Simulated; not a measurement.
LuN:

```
Lu N
1.0
     0.00000    2.38300    2.38300
     2.38300    0.00000    2.38300
     2.38300    2.38300    0.00000
Lu N
1 1
Cartesian
  0.0000 0.0000 0.0000
  2.3830 2.3830 2.3830
```

Program: an electronic-structure code. Alike in all runs: potentials or basis built-in PAW; cell as given.

Q: Order these runs on this cell by their pressure, lowest first.
A. level BLYP; spin off; k mesh 10 × 10 × 10; cutoff (eV) 420; smearing fermi-dirac 0.05 eV; points for each segment of the path 14
B. level r2SCAN; spin off; k mesh 10 × 10 × 10; cutoff (eV) 500; smearing fermi-dirac 0.05 eV; points for each segment of the path 14
C. level RPBE; spin off; k mesh 10 × 10 × 10; cutoff (eV) 420; smearing fermi-dirac 0.05 eV; points for each segment of the path 14
D. level PBE; spin off; k mesh 10 × 10 × 10; cutoff (eV) 420; smearing gaussian 0.012 eV
E. level PBEsol; spin SOC, no magnetisation; k mesh 7 × 7 × 7; cutoff (eV) 420; smearing fermi-dirac 0.05 eV; points for each segment of the path 14

A: E (-7.5 GPa), B (-3.3 GPa), D (-0.5 GPa), C (3.8 GPa), A (5.3 GPa).

Caveats: the PAW data sets come from PBE, with cores solved anew for the run's functional, which leaves a small shift of forces and pressure (some runs).

Wall-clock times with 2 atoms in the input: PBE single point, 0.99 s; BLYP band structure, 1.5 s; RPBE band structure, 1.6 s; r2SCAN band structure, 3.8 s; PBEsol band structure with spin-orbit coupling, 10 s. They ran on 2 threads of Intel Xeon Platinum 8488C (Sapphire Rapids). This isn't a like-for-like benchmark. The hosts were shared with other jobs. The program was a development build.
